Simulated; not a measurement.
# Two runs on YRh

The cell is COD entry 2310893, as deposited and not checked against the literature; nothing was relaxed.

First run: DFT, PBE, all-electron LAPW, scalar-relativistic.

Command: `dft run input.yaml --threads 1 --pin off --max-ram 2048MiB --backend cpu --events-out ev --progress --plain --runs-dir out` The run took 20 s on 1 thread of Arm Neoverse V2, on a shared host, peak memory 0.36 GiB.

```yaml
crystal:
  lattice:
    - [3.407, 0.0, 0.0]
    - [0.0, 3.407, 0.0]
    - [0.0, 0.0, 3.407]
  atoms:
    - { symbol: "Y", position: [0.5, 0.5, 0.5] }
    - { symbol: Rh, position: [0.0, 0.0, 0.0] }
kpoints:
  mp_grid: { grid: [11, 11, 11] }
  band_path:
    path:
      - [0.0, 0.0, 0.0]
      - [0.0, 0.5, 0.0]
      - [0.5, 0.5, 0.0]
      - [0.0, 0.0, 0.0]
      - [0.5, 0.5, 0.5]
      - [0.0, 0.5, 0.0]
      - [0.5, 0.5, 0.5]
      - [0.5, 0.5, 0.0]
    npoints: 14
scf:
  occupations: { method: fermi_dirac, width: 0.05 }
hamiltonian:
  xc: pbe
  pseudopotentials: { kind: all_electron, lapw: { basis_error: 0.001 } }
output:
  forces: true
  stress: true
  eigenvalues: true
  populations: true
  dos: { projected: true, de: 0.2, e_range: [-14, 8] }
```

Result: converged; pressure 2.66 GPa; no gap on the k mesh; 10 SCF iterations.

The input is then changed:

```diff
@@ -22,7 +22,9 @@
 scf:
   occupations: { method: fermi_dirac, width: 0.05 }
+  convergence: { dr2_threshold: 1.0e-11 }
 hamiltonian:
   xc: pbe
   pseudopotentials: { kind: all_electron, lapw: { basis_error: 0.001 } }
+  hubbard: { sites: [{ species: "Y", l: d, u_eff: 2.0 }], double_counting: amf }
 output:
   forces: true
@@ -30,4 +32,3 @@
   eigenvalues: true
   populations: true
-  dos: { projected: true, de: 0.2, e_range: [-14, 8] }
```

(1) What does the second run give?

## Answers

(1) It converged; pressure 2.59 GPa; no gap on the k mesh; 13 SCF iterations.
